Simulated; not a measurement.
**MoPt2 under changes of volume**

One of the cells (14.771 Å³/atom); the others are scaled copies at fixed shape and fractional positions:

```xyz
3
Lattice="-1.3740 1.9575 4.1190 1.3740 -1.9575 4.1190 1.3740 1.9575 -4.1190" Properties=species:S:1:pos:R:3 pbc="T T T"
Pt    0.0000    0.0000    2.9080
Pt    0.0000    0.0000    5.3300
Mo    0.0000    0.0000    0.0000
```

| Quantity | Value |
| --- | --- |
| Program | unnamed code |
| Functional | LDA |
| Potentials or basis | all-electron LAPW, scalar-relativistic |
| Cutoff | 346 eV (chosen from the basis error) |
| Basis error allowed | 0.002 eV/atom |
| k mesh | 12 × 12 × 12 |
| Occupations | fermi-dirac, width 0.05 eV |
| Spin | no spin polarisation |

```csv
volume (Å³/atom),energy over the lowest point (meV/atom),pressure (GPa),largest force (eV/Å)
13.885,100.62,30.0,6.092
14.180,53.78,21.1,5.619
14.476,22.50,13.1,5.176
14.771,?,?,?
15.067,0.00,-0.3,4.378
15.362,5.91,-5.9,4.017
15.658,21.60,-10.9,3.680
```

Task: What does the run at 14.771 Å³/atom give?

Result: Energy over the lowest point 5.08 meV/atom; pressure 6.0 GPa; largest force 4.764 eV/Å.

Worked out: A Birch-Murnaghan fit of order 3 (a polynomial in V^(-2/3)) to the other rows has its minimum at 15.05 Å³/atom with B0 = V·E''(V) = 305 GPa and B' = 5.0 at fixed shape and positions, which overstates the stiffness. It gives 5.09 meV/atom at 14.771 Å³/atom, against the run's 5.08, and -dE/dV = 6.0 GPa, against 6.0.

Energies are extrapolated to zero smearing.

Caveats: forces of over 1 eV/Å show positions far from the minimum, so gaps and moduli don't describe the material at rest.

The runs don't all hold the same shells in valence.

Cost: 7 timed runs behind this (LDA single point; inputs of 3 atoms) needed 2.8 to 3 min of wall time each (median 2.9 min), on 2 threads of Arm Neoverse V2. Launch command: `dft run input.yaml --threads 2 --pin off --max-ram 8192MiB --backend cpu --events-out ev --progress --plain --runs-dir out`. The hosts were shared, so the times are rough. The program was a development build.
